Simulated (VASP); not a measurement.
# CsI (P1) in VASP: a series of runs

The runs below take CsI through single point, with PBE.

Program: VASP 6.6.1. These are calculated values, not measurements. Logs are shortened: lines on timing, memory, paths and dates and some standing lists are left out, and cuts for length are marked.

## 1. Starting point

The typed cell holds 16 atoms: a = 9.254 Å, b = 9.254 Å, c = 9.254 Å, α = 90.00°, β = 90.00°, γ = 90.00°.

## 2. Single point, PBE

INCAR reads:

```
ALGO = Normal ; EDIFF = 1E-7
ENCUT = 520 ; GGA = PE
ISIF = 2 ; ISMEAR = -1
LASPH = T ; LCHARG = F
LREAL = Auto ; LWAVE = F
NBANDS = 78 ; NELM = 100
PREC = Accurate ; SIGMA = 0.1034
```

KPOINTS reads:

```
k-points
0
Gamma
  1 1 1
```

POSCAR reads:

```
CsI
1.0
    0.0000000000      0.0000000000      9.2535900989
    9.2535900989      0.0000000000      0.0000000000
    0.0000000000      9.2535900989      0.0000000000
Cs I
8 8
Direct
   -0.0283728798     -0.0201967018      0.0105174315
    0.4368726037      0.0175257385     -0.0323793249
   -0.0003070160      0.0802729527      0.5407004143
    0.4869377130      0.0019223890      0.5361629321
    0.0104581032      0.5410333661     -0.0288615550
    0.4813434518      0.4132784097      0.0405263250
   -0.0072624786      0.4812957946      0.4826459733
    0.5131693699      0.5100819195      0.5526246511
    0.2943277118      0.2136807422      0.3006162981
    0.8080271462      0.2402649108      0.2097098509
    0.2530278492      0.2694949715      0.7556023041
    0.7334854827      0.2885642190      0.7659588251
    0.2653726795      0.6813000071      0.2016746992
    0.7626174192      0.6776891923      0.2644239667
    0.2206555486      0.7720202563      0.7044773899
    0.7747146700      0.8305795824      0.6907795711
```

Potentials or basis: VASP PAW PBE potentials, release 64 (Cs_sv, I).

Started as:

```console
> cat potpaw_PBE.64/Cs_sv/POTCAR potpaw_PBE.64/I/POTCAR > POTCAR
> mpirun -np 1 vasp_gam > vasp.out
```

OUTCAR:

```text
EDIFF = 1E-7
   ENCUT = 520
   GGA = PE
   ISIF = 2
   ISMEAR = -1
   LASPH = T
   LREAL = Auto
   NELM = 100
   PREC = Accurate

 ion  position               nearest neighbor table
   1  0.972  0.980  0.011-
   2  0.437  0.018  0.968-
   3  1.000  0.080  0.541-
   4  0.487  0.002  0.536-
   5  0.010  0.541  0.971-
   6  0.481  0.413  0.041-
   7  0.993  0.481  0.483-
   8  0.513  0.510  0.553-
   9  0.294  0.214  0.301-
  10  0.808  0.240  0.210-
  11  0.253  0.269  0.756-
  12  0.733  0.289  0.766-
  13  0.265  0.681  0.202-
  14  0.763  0.678  0.264-
  15  0.221  0.772  0.704-
  16  0.775  0.831  0.691-

  LATTYP: Found a simple cubic cell.
 ALAT       =     9.2535900989

  Lattice vectors:

 A1 = (   0.0000000000,   0.0000000000,   9.2535900989)
 A2 = (   9.2535900989,   0.0000000000,   0.0000000000)
 A3 = (   0.0000000000,   9.2535900989,   0.0000000000)

Analysis of symmetry for initial positions (statically):
=====================================================================
 Subroutine PRICEL returns:
 Original cell was already a primitive cell.

 Routine SETGRP: Setting up the symmetry group for a
 simple cubic supercell.

 Subroutine GETGRP returns: Found  1 space group operations
 (whereof  1 operations were pure point group operations)
 out of a pool of 48 trial point group operations.

The static configuration has the point symmetry C_1 .

Analysis of symmetry for dynamics (positions and initial velocities):
=====================================================================
 Subroutine PRICEL returns:
 Original cell was already a primitive cell.

 Routine SETGRP: Setting up the symmetry group for a
 simple cubic supercell.

 Subroutine GETGRP returns: Found  1 space group operations
 (whereof  1 operations were pure point group operations)
 out of a pool of 48 trial point group operations.

The dynamic configuration has the point symmetry C_1 .

 Subroutine INISYM returns: Found  1 space group operations
 (whereof  1 operations are pure point group operations),
 and found     1 'primitive' translations

----------------------------------------------------------------------------------------

                                     Primitive cell

  volume of cell :     792.3750

  direct lattice vectors                    reciprocal lattice vectors
     0.000000000  0.000000000  9.253590099     0.000000000  0.000000000  0.108066166
     9.253590099  0.000000000  0.000000000     0.108066166  0.000000000  0.000000000
     0.000000000  9.253590099  0.000000000     0.000000000  0.108066166  0.000000000

  length of vectors
     9.253590099  9.253590099  9.253590099     0.108066166  0.108066166  0.108066166

  position of ions in fractional coordinates (direct lattice)
     0.971627120  0.979803298  0.010517431
     0.436872604  0.017525738  0.967620675
     0.999692984  0.080272953  0.540700414
     0.486937713  0.001922389  0.536162932
     0.010458103  0.541033366  0.971138445
     0.481343452  0.413278410  0.040526325
     0.992737521  0.481295795  0.482645973
     0.513169370  0.510081920  0.552624651
     0.294327712  0.213680742  0.300616298
     0.808027146  0.240264911  0.209709851
     0.253027849  0.269494972  0.755602304
     0.733485483  0.288564219  0.765958825
     0.265372679  0.681300007  0.201674699
     0.762617419  0.677689192  0.264423967
     0.220655549  0.772020256  0.704477390
     0.774714670  0.830579582  0.690779571

  ion indices of the primitive-cell ions
   primitive index   ion index
                 1           1
                 2           2
                 3           3
                 4           4
                 5           5
                 6           6
                 7           7
                 8           8
                 9           9
                10          10
                11          11
                12          12
                13          13
                14          14
                15          15
                16          16

----------------------------------------------------------------------------------------

 KPOINTS: k-points

Automatic generation of k-mesh.
 Grid dimensions read from file:
 generate k-points for:    1    1    1

 Generating k-lattice:

  Cartesian coordinates                     Fractional coordinates (reciprocal lattice)
     0.000000000  0.000000000  0.108066166     1.000000000  0.000000000  0.000000000
     0.108066166  0.000000000  0.000000000     0.000000000  1.000000000  0.000000000
     0.000000000  0.108066166  0.000000000     0.000000000  0.000000000  1.000000000

  Length of vectors
     0.108066166  0.108066166  0.108066166

  Shift w.r.t. Gamma in fractional coordinates (k-lattice)
     0.000000000  0.000000000  0.000000000

 Subroutine IBZKPT returns following result:
 ===========================================

 Found      1 irreducible k-points:

 Following reciprocal coordinates:
            Coordinates               Weight
  0.000000  0.000000  0.000000      1.000000
   k-points           NKPTS =      1   k-points in BZ     NKDIM =      1   number of bands    NBANDS=     78
   number of dos      NEDOS =    301   number of ions     NIONS =     16
   total plane-waves  NPLWV = 343000
   dimension x,y,z NGX =    70 NGY =   70 NGZ =   70
   dimension x,y,z NGXF=   140 NGYF=  140 NGZF=  140
   ions per type =               8   8
   NGX,Y,Z   is equivalent  to a cutoff of  12.58, 12.58, 12.58 a.u.
   NGXF,Y,Z  is equivalent  to a cutoff of  25.15, 25.15, 25.15 a.u.
 SYSTEM =  unknown system
   PREC   = accura    normal or accurate (medium, high low for compatibility)
   ISTART =      0    job   : 0-new  1-cont  2-samecut
   ICHARG =      2    charge: 1-file 2-atom 10-const
   ISPIN  =      1    spin polarized calculation?
   LNONCOLLINEAR =      F non collinear calculations
   LSORBIT =      F    spin-orbit coupling
   LASPH  =      T    aspherical Exc in radial PAW
   ENCUT  =  520.0 eV  38.22 Ry    6.18 a.u.  17.21 17.21 17.21*2*pi/ulx,y,z
   NELM   =    100;   NELMIN=  2; NELMDL= -5     # of ELM steps
   EDIFF  = 0.1E-06   stopping-criterion for ELM
   LREAL  =      T    real-space projection
   EDIFFG = 0.1E-05   stopping-criterion for IOM
   NSW    =      0    number of steps for IOM
   IBRION =     -1    ionic relax: 0-MD 1-quasi-New 2-CG
   NFREE  =      0    steps in history (QN), initial steepest desc. (CG)
   ISIF   =      2    stress and relaxation
   ISYM   =      2    0-nonsym 1-usesym 2-fastsym
   POTIM  = 0.5000    time-step for ionic-motion
   TEBEG  =    0.0;   TEEND  =   0.0 temperature during run
   PSTRESS=    0.0 pullay stress
   NELECT =     128.0000    total number of electrons
   NUPDOWN=      -1.0000    fix difference up-down
   EMIN   =  10.00;   EMAX   =-10.00  energy-range for DOS
   EFERMI =   0.00;   METHOD = LEGACY
   ISMEAR =    -1;   SIGMA  =   0.10  broadening in eV -4-tet -1-fermi 0-gaus
   EFERMI_NEDOS =   21; number of points for ismear=-14 and -15
   IALGO  =     38    algorithm
   IMIX   =      4    mixing-type and parameters
     AMIX     =   0.40;   BMIX     =  1.00
     AMIX_MAG =   1.60;   BMIX_MAG =  1.00
  volume/ion in A,a.u.               =      49.52       334.20
  Fermi-wavevector in a.u.,A,eV,Ry     =   0.891596  1.684871 10.815851  0.794943
  Thomas-Fermi vector in A             =   2.013436
   LORBIT       =      0    0 simple, 1 ext, 2 COOP (PROOUT), +10 PAW based schemes
   GGA     = PE    functional components
[... 5 lines left out ...]
 non-spin polarized calculation
  energy-cutoff  :      520.00
  volume of cell :      792.38
 maximum number of plane-waves:     10684
 NGX is ok and might be reduce to    70
   NGX = 35   NGY = 35   NGZ = 35

 number of electron     128.0000001 magnetization

 Free energy of the ion-electron system (eV)
  ---------------------------------------------------
  ext. energy  EPLUGINS =         0.00000000
  ---------------------------------------------------
  free energy    TOTEN  =       -40.32240245 eV

  energy without entropy =      -40.32240161  energy(sigma->0) =      -40.32240203

 E-fermi :   2.6672     XC(G=0):  -7.4837

 val. band max:        0.9892238731   @ k =   0.0000   0.0000   0.0000
 cond. band min:       4.3190083385   @ k =   0.0000   0.0000   0.0000
 fundamental gap:      3.3297844653
 Fermi energy:         2.6672470680

 k-point     1 :       0.0000    0.0000    0.0000
  band No.  band energies     occupation
      1     -20.3040      2.00000
      2     -19.9689      2.00000
      3     -19.7991      2.00000
      4     -19.7783      2.00000
      5     -19.7145      2.00000
      6     -19.6577      2.00000
      7     -19.6446      2.00000
      8     -19.6268      2.00000
      9     -10.4866      2.00000
     10     -10.1994      2.00000
     11     -10.1285      2.00000
     12     -10.0247      2.00000
     13      -9.8978      2.00000
     14      -9.8234      2.00000
     15      -9.7154      2.00000
     16      -9.4717      2.00000
     17      -7.3746      2.00000
     18      -7.2397      2.00000
     19      -7.2123      2.00000
     20      -7.0385      2.00000
     21      -6.9639      2.00000
     22      -6.8807      2.00000
     23      -6.7888      2.00000
     24      -6.7764      2.00000
     25      -6.7570      2.00000
     26      -6.7345      2.00000
     27      -6.6696      2.00000
     28      -6.6504      2.00000
     29      -6.5617      2.00000
     30      -6.5202      2.00000
     31      -6.5129      2.00000
     32      -6.4868      2.00000
     33      -6.4737      2.00000
     34      -6.4315      2.00000
     35      -6.4050      2.00000
     36      -6.3951      2.00000
     37      -6.3839      2.00000
     38      -6.3640      2.00000
     39      -6.3526      2.00000
     40      -6.2141      2.00000
     41      -0.9536      2.00000
     42      -0.8887      2.00000
     43      -0.8762      2.00000
     44      -0.6731      2.00000
     45      -0.6275      2.00000
     46      -0.5935      2.00000
     47      -0.2593      2.00000
     48      -0.2179      2.00000
     49      -0.1745      2.00000
     50      -0.1399      2.00000
     51      -0.0472      2.00000
     52      -0.0276      2.00000
     53       0.0359      2.00000
     54       0.1201      2.00000
     55       0.1807      2.00000
     56       0.3079      2.00000
     57       0.3711      2.00000
     58       0.4279      2.00000
     59       0.4600      2.00000
     60       0.5434      2.00000
     61       0.6028      2.00000
     62       0.6441      2.00000
     63       0.8262      2.00000
     64       0.9892      2.00000
     65       4.3190      0.00000
     66       4.9410      0.00000
     67       5.0020      0.00000
     68       5.1407      0.00000
     69       5.1801      0.00000
     70       5.1974      0.00000
     71       5.4469      0.00000
     72       5.5426      0.00000
     73       5.6596      0.00000
     74       5.7277      0.00000
     75       5.8741      0.00000
     76       5.9033      0.00000
 [bands above 76 left out]

------------------------ aborting loop because EDIFF is reached ----------------------------------------

  FORCE on cell =-STRESS in cart. coord.  units (eV):
  Direction    XX          YY          ZZ          XY          YZ          ZX
  --------------------------------------------------------------------------------------
  -------------------------------------------------------------------------------------
  Total       13.2771787     11.2968009     12.8162990     -0.9792810      1.6368790     -2.0532619
  in kB       26.8463723     22.8420608     25.9144764     -1.9801000      3.3097590     -4.1516828
  external PRESSURE =      25.2009698 kB  Pullay stress =       0.0000000 kB

 VOLUME and BASIS-vectors are now :
 -----------------------------------------------------------------------------
  energy-cutoff  :      520.00
  volume of cell :      792.38
      direct lattice vectors                 reciprocal lattice vectors
     0.000000000  0.000000000  9.253590099     0.000000000  0.000000000  0.108066166
     9.253590099  0.000000000  0.000000000     0.108066166  0.000000000  0.000000000
     0.000000000  9.253590099  0.000000000     0.000000000  0.108066166  0.000000000

 POSITION                                       TOTAL-FORCE (eV/Angst)
 -----------------------------------------------------------------------------------
      9.06670      0.09732      8.99104        -0.279593     -0.053494      0.185193
      0.16218      8.95397      4.04264        -0.681894      0.367750      0.332056
      0.74281      5.00342      9.25075        -0.273099     -0.396277      0.002850
      0.01779      4.96143      4.50592        -0.013354     -0.262581      0.063713
      5.00650      8.98652      0.09678        -0.293061     -0.223151     -0.454332
      3.82431      0.37501      4.45415         0.574204      0.142217      0.434094
      4.45371      4.46621      9.18639         0.272223      0.095935      0.304526
      4.72009      5.11376      4.74866         0.330634     -0.361771     -0.228160
      1.97731      2.78178      2.72359         0.033373     -0.180867     -0.249311
      2.22331      1.94057      7.47715         0.030327      0.257757     -0.159898
      2.49380      6.99203      2.34142         0.244611      0.076845     -0.188984
      2.67025      7.08787      6.78737        -0.182775     -0.008102      0.207476
      6.30447      1.86621      2.45565         0.523121      0.251338      0.148728
      6.27106      2.44687      7.05695         0.427303     -0.344866     -0.358772
      7.14396      6.51895      2.04186        -0.042982      0.070650      0.050464
      7.68584      6.39219      7.16889        -0.669040      0.568616     -0.089645
 -----------------------------------------------------------------------------------
    total drift:                                0.000655     -0.000014     -0.000232

  FREE ENERGIE OF THE ION-ELECTRON SYSTEM (eV)
  ---------------------------------------------------
  free  energy   TOTEN  =       -40.3224024458 eV

  energy  without entropy=      -40.3224016123  energy(sigma->0) =      -40.32240203
```

Wall time 79 s (1 thread of Intel Xeon 6975P-C (Granite Rapids), shared host); peak memory 0.63 GiB.

Results:

- Free energy: -40.3224 eV
- Pressure: 2.5 GPa
- Largest force: 0.883 eV/Å
- Band gap on the k mesh: 3.33 eV, direct

Forces on the atoms (eV/Å):
```
Cs  -0.280 -0.053  0.185
Cs  -0.682  0.368  0.332
Cs  -0.273 -0.396  0.003
Cs  -0.013 -0.263  0.064
Cs  -0.293 -0.223 -0.454
Cs   0.574  0.142  0.434
Cs   0.272  0.096  0.305
Cs   0.331 -0.362 -0.228
I    0.033 -0.181 -0.249
I    0.030  0.258 -0.160
I    0.245  0.077 -0.189
I   -0.183 -0.008  0.207
I    0.523  0.251  0.149
I    0.427 -0.345 -0.359
I   -0.043  0.071  0.050
I   -0.669  0.569 -0.090
```

Stress tensor (GPa, compression positive):
```
 2.68 -0.20 -0.42
-0.20  2.28  0.33
-0.42  0.33  2.59
```

Levels at points of the mesh, in eV from the valence-band top:
| k point | band 61 | band 62 | band 63 | band 64 | band 65 | band 66 | band 67 | band 68 |
| --- | --- | --- | --- | --- | --- | --- | --- | --- |
| (0.00, 0.00, 0.00) | -0.39 | -0.35 | -0.16 | 0.00 | 3.33 | 3.95 | 4.01 | 4.15 |

Caveat: the k mesh is coarse (spacing up to 0.68 Å⁻¹), so the values aren't converged; spin-orbit coupling is left out, which moves the levels of the heavy elements; an odd mesh through Γ misses points on the zone boundary, where band edges often lie.

## 3. Single point, PBE

INCAR reads:

```
PREC = Accurate
ENCUT = 520
EDIFF = 1E-7
ISMEAR = -1
SIGMA = 0.1034
LREAL = Auto
LASPH = T
NELM = 100
ALGO = Fast
ISIF = 2
LWAVE = F
LCHARG = F
GGA = PE
NBANDS = 78
```

KPOINTS reads:

```
regular mesh
0
Gamma
  1 1 1
```

POSCAR reads:

```
CsI
1.0
    0.0000000000      0.0000000000      9.2535900989
    9.2535900989      0.0000000000      0.0000000000
    0.0000000000      9.2535900989      0.0000000000
Cs I
8 8
Direct
   -0.0548838877     -0.0504329666      0.0199556062
    0.4865104194      0.0305942879     -0.0541467684
   -0.0173126320      0.0988436910      0.5296846897
    0.5044728533     -0.0014858017      0.5271623173
   -0.0324671827      0.5382482849     -0.0601555714
    0.5210214575      0.4089605180      0.0888239042
    0.0016831305      0.4987261107      0.4750750739
    0.5104412395      0.5492935116      0.5491100152
    0.2917733519      0.2037516229      0.3208157016
    0.8417281203      0.2362810516      0.2076383306
    0.2247354786      0.3060457584      0.7722939879
    0.7462759779      0.3004857542      0.7705195415
    0.2514552703      0.6266004802      0.2408841300
    0.7463863134      0.6661257884      0.2416036345
    0.1937226504      0.7613647163      0.6600799187
    0.7882655188      0.8231570578      0.7070849184
```

Potentials or basis: VASP PAW PBE potentials, release 64 (Cs_sv, I).

Started as:

```console
> cat potpaw_PBE.64/Cs_sv/POTCAR potpaw_PBE.64/I/POTCAR > POTCAR
> mpirun -np 1 vasp_gam > vasp.out
```

Run time: 2.5 min. Hardware: 1 thread of Intel Xeon 6975P-C (Granite Rapids), shared host; peak memory 0.68 GiB.

Results (log left out):

* Free energy: -39.5317 eV
* Pressure: 3.0 GPa
* Largest force: 0.950 eV/Å
* Band gap on the k mesh: 3.13 eV, direct

Forces in eV/Å, atoms in the order of the input:
```
Cs  -0.224  0.066  0.711
Cs  -0.301  0.206 -0.221
Cs  -0.441  0.169  0.281
Cs  -0.112 -0.124 -0.004
Cs   0.200  0.349  0.507
Cs   0.190 -0.326 -0.350
Cs  -0.151  0.153 -0.253
Cs  -0.208  0.043 -0.167
I   -0.068 -0.417 -0.002
I    0.220  0.130 -0.248
I   -0.314  0.196  0.465
I   -0.442 -0.354 -0.614
I    0.645 -0.628  0.100
I    0.812  0.040 -0.186
I    0.647  0.430  0.547
I   -0.453  0.066 -0.566
```

Stress tensor (GPa, compression positive):
```
 3.25  0.21 -0.25
 0.21  2.75  0.18
-0.25  0.18  3.00
```

Levels at points of the mesh, in eV from the valence-band top:
| k point | band 62 | band 63 | band 64 | band 65 | band 66 | band 67 |
| --- | --- | --- | --- | --- | --- | --- |
| (0.00, 0.00, 0.00) | -0.32 | -0.19 | 0.00 | 3.13 | 3.89 | 3.91 |

Caveat: the k mesh is coarse (spacing up to 0.68 Å⁻¹), so the values aren't converged; spin-orbit coupling is left out, which moves the levels of the heavy elements; an odd mesh through Γ misses points on the zone boundary, where band edges often lie.
